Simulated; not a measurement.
A first try at an all-electron equation of state of MgTe, space group F-43m, using the program's Python interface.

Run as a notebook:

In [1]:
```python
import dft as az
from ase.eos import EquationOfState
from ase.units import GPa
import numpy as np
```

In [2]:
```python
FUNCTIONAL = "lda"
SMEARING = "fixed"
MESH = (6, 6, 6)
```

In [3]:
```python
VECTORS = np.array([
    [0.0, 3.231999, 3.231999],
    [3.231999, 0.0, 3.231999],
    [3.231999, 3.231999, 0.0],
])
SITES = [
    ("Mg", [0.0, 0.0, 0.0]),
    ("Te", [0.75, 0.75, 0.75]),
]


def on_lattice(cell):
    crystal = az.Crystal(lattice=az.Lattice.of(cell))
    for symbol, position in SITES:
        crystal = crystal.atom(symbol, position)
    return crystal
```

In [4]:
```python
volumes, energies = [], []
for scale in np.linspace(0.94, 1.06, 5):
    cell = VECTORS * scale ** (1 / 3)
    model = (
        on_lattice(cell).calculation()
        .functional(FUNCTIONAL)
        .occupations(SMEARING)  # whole-number filling, right only where there is a gap
        .kpoints(*MESH)
        .pseudopotentials("all_electron", lapw=True, basis_error=0.002)
    )
    r = model.report
    volumes.append(abs(np.linalg.det(cell)) / len(SITES))
    energies.append(r["free_energy_ev"] / len(SITES))
    print(f"{scale:.3f} {volumes[-1]:9.4f} A^3/atom {energies[-1]:16.5f} eV/atom  (estimated basis error {1000 * r['lapw_basis_errors']['total_ev_per_atom']:.2f} meV/atom)")
v0, e0, bulk = EquationOfState(volumes, energies, eos="birchmurnaghan").fit()
print(f"V0 = {v0:.4f} A^3/atom, B0 = {bulk / GPa:.1f} GPa")
```
```text
Traceback (most recent call last):
  File "<cell 4>", line 11, in <module>
    r = model.report
        ^^^^^^^^^^^^
AttributeError: 'Calculation' object has no attribute 'report'
```

What is wrong, and how is it mended?

The fault: the calculation is never run. The correction:

```diff
--- before
+++ after
@@
     )
-    r = model.report
+    r = model.run(threads=1).report
     volumes.append(abs(np.linalg.det(cell)) / len(SITES))
```

The cells in order, each with its output:

(earlier cells as before)

In [4]:
```python
volumes, energies = [], []
for scale in np.linspace(0.94, 1.06, 5):
    cell = VECTORS * scale ** (1 / 3)
    model = (
        on_lattice(cell).calculation()
        .functional(FUNCTIONAL)
        .occupations(SMEARING)  # whole-number filling, right only where there is a gap
        .kpoints(*MESH)
        .pseudopotentials("all_electron", lapw=True, basis_error=0.002)
    )
    r = model.run(threads=1).report
    volumes.append(abs(np.linalg.det(cell)) / len(SITES))
    energies.append(r["free_energy_ev"] / len(SITES))
    print(f"{scale:.3f} {volumes[-1]:9.4f} A^3/atom {energies[-1]:16.5f} eV/atom  (estimated basis error {1000 * r['lapw_basis_errors']['total_ev_per_atom']:.2f} meV/atom)")
v0, e0, bulk = EquationOfState(volumes, energies, eos="birchmurnaghan").fit()
print(f"V0 = {v0:.4f} A^3/atom, B0 = {bulk / GPa:.1f} GPa")
```
```text
0.940   31.7352 A^3/atom     -95081.35134 eV/atom  (estimated basis error 0.81 meV/atom)
0.970   32.7480 A^3/atom     -95081.35193 eV/atom  (estimated basis error 0.81 meV/atom)
1.000   33.7609 A^3/atom     -95081.34535 eV/atom  (estimated basis error 0.81 meV/atom)
1.030   34.7737 A^3/atom     -95081.33266 eV/atom  (estimated basis error 0.82 meV/atom)
1.060   35.7865 A^3/atom     -95081.31479 eV/atom  (estimated basis error 0.81 meV/atom)
V0 = 32.3153 A^3/atom, B0 = 39.3 GPa
```

All-electron totals depend on functional, relativistic treatment and basis; only differences at equal settings carry meaning. The structure comes from a database of computed cells and needn't be a stable or known phase. Wall time of the script: 27 s on 1 thread of Arm Neoverse V1, with other jobs on the host, peak memory 0.31 GiB.
